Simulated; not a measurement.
# LaAg (Pm-3m): notebook

One crystal, LaAg, is run at these levels: PBEsol; tasks: band structure.

Everything below comes from runs of the program. Logs are shortened: lines on timing, memory, paths and dates and some standing lists are left out, and cuts for length are marked.

## (1) The structure

The structure is cubic, space group Pm-3m (No. 221). Conventional cell: a = 3.760 Å, b = 3.760 Å, c = 3.760 Å, α = 90.00°, β = 90.00°, γ = 90.00°. Around La (site symmetry m-3m) lie 8 Ag at 3.26 Å. Around Ag (site symmetry m-3m) lie 8 La at 3.26 Å.

## (2) Band structure, PBEsol

input.yaml reads:

```yaml
crystal:
  lattice:
    - [3.76, 0.0, 0.0]
    - [0.0, 3.76, 0.0]
    - [0.0, 0.0, 3.76]
  atoms:
    - { symbol: La, position: [0.5, 0.5, 0.5] }
    - { symbol: Ag, position: [0.0, 0.0, 0.0] }
kpoints:
  mp_grid: { grid: [5, 5, 5] }
  band_path:
    path:
      - [0.0, 0.0, 0.0]
      - [0.0, 0.5, 0.0]
      - [0.5, 0.5, 0.0]
      - [0.0, 0.0, 0.0]
      - [0.5, 0.5, 0.5]
      - [0.0, 0.5, 0.0]
    npoints: 6
scf:
  occupations: { method: fermi_dirac, width: 0.05 }
hamiltonian:
  xc: pbesol
  pseudopotentials: { kind: all_electron, lapw: { basis_error: 0.001 } }
output:
  forces: true
  stress: true
  eigenvalues: true
```

Potentials or basis: all-electron LAPW, scalar-relativistic.

The run is started by

```console
$ dft run input.yaml --threads 2 --pin off --max-ram 6144MiB --backend cpu --events-out ev --progress --plain --runs-dir out
```

The log of the run:

```text
Warning: RAYON_NUM_THREADS=2 ignored (pool sized by the plan → 2); use --threads N
LAPW: plane waves up to 6.641 Å⁻¹, error target 1.0e-3 eV per atom; small_component_spin mean_spin; Ag in spheres of 1.682 Å, 19 of its electrons in bands, Dirac shells []; La in spheres of 1.574 Å, 29 of its electrons in bands, Dirac shells [] (how accurate: hamiltonian.pseudopotentials.lapw.basis_error, Limitations)
Engine: dft, aarch64-unknown-linux-gnu
Pseudopotentials: kind: all_electron
Pseudopotential: La, LAPW, valence charge 29, lapw/all_electron/scalar/gaussian/La, Koelling and Harmon's equation, gaussian nucleus
Pseudopotential: Ag, LAPW, valence charge 19, lapw/all_electron/scalar/gaussian/Ag, Koelling and Harmon's equation, gaussian nucleus
Functional definition: PBEsol
  exchange = pbesol_x
  correlation = pbesol_c
Crystal: 2 atoms, lattice volume = 53.157 Å³
Basis set: ecut = 168.01684685811614 eV, 251 PW (Γ), exchange–correlation at level 2
Bands: 29, of which v1, the nominal top of the filled ones, is band 24 counted from 1 (23 counted from 0)
Symmetry: 48 space group operations
Space group: Pm-3m (ITA 221), of the structure as read, at distance tolerance 3.8e-5 Å
k-points: 10 of 125
Non-local potential: La, projectors of the file, none
Non-local potential: Ag, projectors of the file, none
Initial density: superposition of atomic densities (chi_scale 0.1, normalization cell, long waves kept (reshape's long-wave potential 0.00 eV rms))
Initial wavefunctions: plane waves of lowest kinetic energy (no species holds an atomic orbital)
Functional: x = pbesol(κ = 0.804, μ = 0.12345679012345678), c = pbesol(β = 0.046)
iter 1 solved again at ethr=5.59e-4 eV; its pass at ethr=1.00e-1 eV (dr2=2.68e-1 eV) is discarded
SCF iter   1: F=—  HF=-375608.780498 eV  |F-HF|=—  |Δ(HF+E_count)|=         —  Δρ=1.79e-2  dr2=2.69e-1  ethr=5.59e-4  ⟨swp⟩=2.3  Hψ=1919  notcnv=0
preconditioner: auto → Resta (q_TF=auto, 2.682 Å⁻¹)  ε∞=8.8  [insulator: Δε(μ)=0.123 eV  Ē_g=8.147 eV  σ=0.050 eV  W_gap=0.54  n_scr=18 (ndim 8)  ℏωp=22.8 eV  f_vac=0.000  D(μ)=2.47/eV (n_scr^D=26)  ε∞_Penn≈8.8]
SCF iter   2: F=—  HF=-375608.933582 eV  |F-HF|=—  |Δ(HF+E_count)|=   1.53e-1  Δρ=1.82e-2  dr2=4.50e-1  ethr=5.59e-4  ⟨swp⟩=3.0  Hψ=1054  notcnv=0
SCF iter   3: F=—  HF=-375607.890976 eV  |F-HF|=—  |Δ(HF+E_count)|=    1.04e0  Δρ=7.29e-3  dr2=6.50e-2  ethr=5.59e-4  ⟨swp⟩=3.0  Hψ=1043  notcnv=0
iter 4 solved again at ethr=9.73e-6 eV; its pass at ethr=1.35e-4 eV (dr2=4.67e-3 eV) is discarded
SCF iter   4: F=—  HF=-375607.863536 eV  |F-HF|=—  |Δ(HF+E_count)|=         —  Δρ=2.56e-3  dr2=4.66e-3  ethr=9.73e-6  ⟨swp⟩=2.0  Hψ=1588  notcnv=0
the basis was enlarged: its passes take 171.8 KiB over the memory plan, 2 of 2 planned eigensolver slots
SCF iter   5: F=—  HF=-375607.862657 eV  |F-HF|=—  |Δ(HF+E_count)|=   8.78e-4  Δρ=1.39e-3  dr2=1.75e-3  ethr=9.72e-6  ⟨swp⟩=2.0  Hψ=945  notcnv=0
SCF iter   6: F=—  HF=-375607.861990 eV  |F-HF|=—  |Δ(HF+E_count)|=   6.68e-4  Δρ=2.41e-4  dr2=2.61e-5  ethr=3.64e-6  ⟨swp⟩=2.2  Hψ=949  notcnv=0
SCF iter   7: F=—  HF=-375607.861833 eV  |F-HF|=—  |Δ(HF+E_count)|=   1.57e-4  Δρ=2.09e-4  dr2=5.93e-5  ethr=5.43e-8  ⟨swp⟩=3.0  Hψ=1021  notcnv=0
SCF iter   8: F=—  HF=-375607.861789 eV  |F-HF|=—  |Δ(HF+E_count)|=   4.40e-5  Δρ=9.60e-5  dr2=1.25e-5  ethr=5.43e-8  ⟨swp⟩=2.6  Hψ=953  notcnv=0
SCF iter   9: F=—  HF=-375607.861781 eV  |F-HF|=—  |Δ(HF+E_count)|=   7.40e-6  Δρ=7.76e-6  dr2=3.25e-8  ethr=2.61e-8  ⟨swp⟩=2.8  Hψ=956  notcnv=0
SCF iter  10: F=-375607.861781 eV  HF=-375607.861781 eV  |F-HF|=3.61e-9  |Δ(HF+E_count)|=   1.64e-8  Δρ=2.06e-6  dr2=2.41e-9  ethr=6.78e-11  ⟨swp⟩=3.0  Hψ=1001  notcnv=0
SCF 1 converged in 10 iterations: F = -375607.861781 eV  dr2 = 2.41e-9
NSCF: frozen V_eff on 31 k-points
SCF converged after 10 iterations
Free energy (F): -375607.861781 eV
Harris-Foulkes:  -375607.861781 eV  (|F-HF|=3.61e-9)
Internal energy: -375607.837714 eV  (E = F + TS)
E sigma→0 (E₀):  -375607.849748 eV
Entropy (-TS):   -0.024068 eV (-12.034 meV/atom)
Fermi energy:    15.917635 eV
--- Per-component energies (eV) ---
  E_band       = -2625.901899
  E_kinetic    = 397879.891269
  E_xc         = -9457.107853
  E_electrostatic = -764030.621130  (all electrons and nuclei)
  E_smearing   = -0.024068  (= −TS)
  E_closure    = 0.000000  (closes the sum)
  E_atoms      = -375598.802137  (free atoms, spherical and without spin; not in F)
  Σ components = -375607.861781   (vs F -375607.861781, Δ=0.00e0)
  Basis errors (estimates in eV, not in F): energy 2.7e-4 per atom: plane waves 2.4e-4 (1.3e-4 summed), levels above the bands 4.7e-17, relativity 1.2e-8, radial functions 2.4e-5, core shells 4.8e-9; eigenvalues (radial functions only) 9.0e-7; not estimated: angular momenta, meshes, grids; target (lapw.basis_error) 1.0e-3; muffin-tin radii Ag 1.682 Å, La 1.574 Å
--- Forces (eV/Å), atoms counted from 1 ---
  atom   1  La     0.00000000     0.00000000     0.00000000
  atom   2  Ag    -0.00000000     0.00000000     0.00000000
  max |Σ_I F_I| component: 6.11e-30 eV/Å
--- Stress (GPa, compression-positive) ---
       -0.173746       0.000000       0.000000
        0.000000      -0.173746       0.000000
        0.000000       0.000000      -0.173746
  P = ⅓ Tr σ = -0.1737 GPa (-1.737 kbar)
--- Band table (eV; the first three rows and the last of 10) ---
  k-point 0: bands = ["-243.4721", "-177.1586", "-177.1586", "-177.1586", "-81.3111", "-81.3111", "-81.2995", "-81.2995", "-81.2995", "-76.4215", "-39.8968", "-39.8968", "-39.8968", "-17.0789", "-0.4260", "-0.4260", "-0.4260", "10.5754", "10.5754", "10.6138", "11.2436", "11.2436", "11.2436", "16.0969", "16.0969", "17.5459", "17.5459", "17.5459", "17.5668"]
  k-point 1: bands = ["-243.4721", "-177.1586", "-177.1586", "-177.1586", "-81.3111", "-81.3111", "-81.2995", "-81.2995", "-81.2995", "-76.4214", "-39.8978", "-39.8968", "-39.8968", "-17.0558", "-0.7266", "-0.4057", "-0.4057", "10.6589", "10.8197", "11.2363", "11.2363", "11.2622", "11.2708", "15.9917", "16.2908", "17.3298", "17.5229", "17.5229", "17.5501"]
  k-point 2: bands = ["-243.4721", "-177.1586", "-177.1586", "-177.1586", "-81.3111", "-81.3111", "-81.2995", "-81.2995", "-81.2995", "-76.4214", "-39.8993", "-39.8967", "-39.8967", "-17.0179", "-1.1693", "-0.3725", "-0.3725", "10.8032", "11.2016", "11.2327", "11.2327", "11.2926", "12.8529", "15.0021", "15.8055", "17.3658", "17.3658", "17.4887", "17.5242"]
  k-point 9: bands = ["-243.4721", "-177.1586", "-177.1586", "-177.1586", "-81.3110", "-81.3110", "-81.2995", "-81.2995", "-81.2995", "-76.4213", "-39.8989", "-39.8989", "-39.8989", "-16.9057", "-0.9594", "-0.9572", "-0.9572", "11.0089", "11.1510", "11.1510", "11.5202", "11.5202", "13.7435", "14.6514", "14.6514", "16.8260", "17.5588", "17.5588", "17.5918"]
```

It took 6.2 s on 2 threads of Arm Neoverse V1, shared host; peak memory 0.26 GiB.

Results:

```
Free energy             : -375607.8618 eV
Pressure                : -0.2 GPa
Band gap along the path : none (metal or under the smearing width)
```

Levels at the corners of the path, in eV from the Fermi level:
```csv
point,band 20,band 21,band 22,band 23,band 24,band 25,band 26,band 27,band 28,band 29
Γ,-5.30,-4.67,-4.67,-4.67,0.18,0.18,1.63,1.63,1.63,1.65
X,-4.68,-4.65,-4.62,-2.28,-1.76,-0.15,1.38,1.38,1.60,1.63
M,-4.97,-4.97,-4.28,-2.64,0.89,0.89,0.89,1.61,1.64,1.64
Γ,-5.30,-4.67,-4.67,-4.67,0.18,0.18,1.63,1.63,1.63,1.65
R,-4.73,-4.27,-4.27,-1.75,-1.75,-1.75,0.09,1.68,1.68,1.68
X,-4.68,-4.65,-4.62,-2.28,-1.76,-0.15,1.38,1.38,1.60,1.63
```

Caveat: the k mesh is thin for a metal, which can move the energy by tens of meV per atom; spin-orbit coupling is left out, which moves the levels of the heavy elements.

## (3) Band structure, PBEsol, spin-orbit coupling, no magnetisation

input.yaml: that of step 2 with these lines changed.

```diff
@@ -24,2 +24,5 @@
   pseudopotentials: { kind: all_electron, lapw: { basis_error: 0.001 } }
+magnetization:
+  noncollinear: true
+  spin_orbit: true
 output:
```

Potentials or basis: all-electron LAPW, relativistic spinors.

The run is started by

```console
$ dft run input.yaml --threads 2 --pin off --max-ram 6144MiB --backend cpu --events-out ev --progress --plain --runs-dir out
```

It took 37 s on 2 threads of Arm Neoverse V1, shared host; peak memory 0.47 GiB.

Results (log left out):

```yaml
Free_energy: -375755.9362 eV
Pressure: -0.2 GPa
Band_gap_along_the_path: none (metal or under the smearing width)
```

Levels at the corners of the path, in eV from the Fermi level:
| point | band 46 | band 47 | band 48 | band 49 | band 50 | band 51 |
| --- | --- | --- | --- | --- | --- | --- |
| Γ | -4.46 | 0.18 | 0.18 | 0.18 | 0.18 | 1.54 |
| X | -2.28 | -1.75 | -1.75 | -0.15 | -0.15 | 1.31 |
| M | -2.64 | 0.85 | 0.85 | 0.90 | 0.90 | 0.94 |
| Γ | -4.46 | 0.18 | 0.18 | 0.18 | 0.18 | 1.54 |
| R | -1.82 | -1.71 | -1.71 | -1.71 | -1.71 | 0.10 |
| X | -2.28 | -1.75 | -1.75 | -0.15 | -0.15 | 1.31 |

Caveat: the k mesh is thin for a metal, which can move the energy by tens of meV per atom.
